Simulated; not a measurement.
Crystal: SiO2.

```
CELL_PARAMETERS angstrom
4.91497 0.00000 0.00000
-2.45748 4.25649 0.00000
0.00000 0.00000 5.43130
ATOMIC_POSITIONS crystal
Si 0.46891 0.00000 0.33333
Si 0.00000 0.46891 0.66667
Si 0.53109 0.53109 0.00000
O 0.85583 0.58661 0.88178
O 0.73078 0.14417 0.54844
O 0.41339 0.26922 0.21511
O 0.14417 0.73078 0.45156
O 0.58661 0.85583 0.11822
O 0.26922 0.41339 0.78489
```

The cell comes from a database or a generator and needn't be the stable form of this composition.

Base run:

| Quantity | Value |
| --- | --- |
| Program | unnamed code |
| Functional | r2SCAN |
| Potentials or basis | built-in PAW |
| Cutoff | 500 eV (not typed: the program's choice for these potentials) |
| k mesh | 6 × 6 × 5 |
| Occupations | fermi-dirac, width 0.05 eV |
| Spin | no spin polarisation |

Its results: band gap on the k mesh 6.60 eV, indirect (least direct gap 6.90 eV); pressure 0.0 GPa; largest force 0.018 eV/Å.

Q: The run is repeated on the same cell with these changes: functional from r2SCAN to PBEsol; cutoff from 500 eV (not typed: the program's choice for these potentials) to 420 eV (not typed: the program's choice for these potentials). What comes out?

A: Band gap on the k mesh 5.83 eV, indirect (least direct gap 6.13 eV); pressure 2.6 GPa; largest force 0.180 eV/Å.

r2SCAN gives the wider gap, since meta-GGAs in the generalised Kohn-Sham scheme recover part of the derivative discontinuity.

Caveats: the PAW data sets come from PBE, with cores solved anew for the run's functional, which leaves a small shift of forces and pressure.

Wall times with 9 atoms in the input: PBEsol band structure, 13 s; r2SCAN band structure, 17 s. They ran on 4 threads of Arm Neoverse V2. Launch command: `dft run input.yaml --threads 4 --pin off --max-ram 11264MiB --backend cpu --events-out ev --progress --plain --runs-dir out`. Each time covers all that its run computed. The hosts were shared, so the times are rough. The program was a development build.
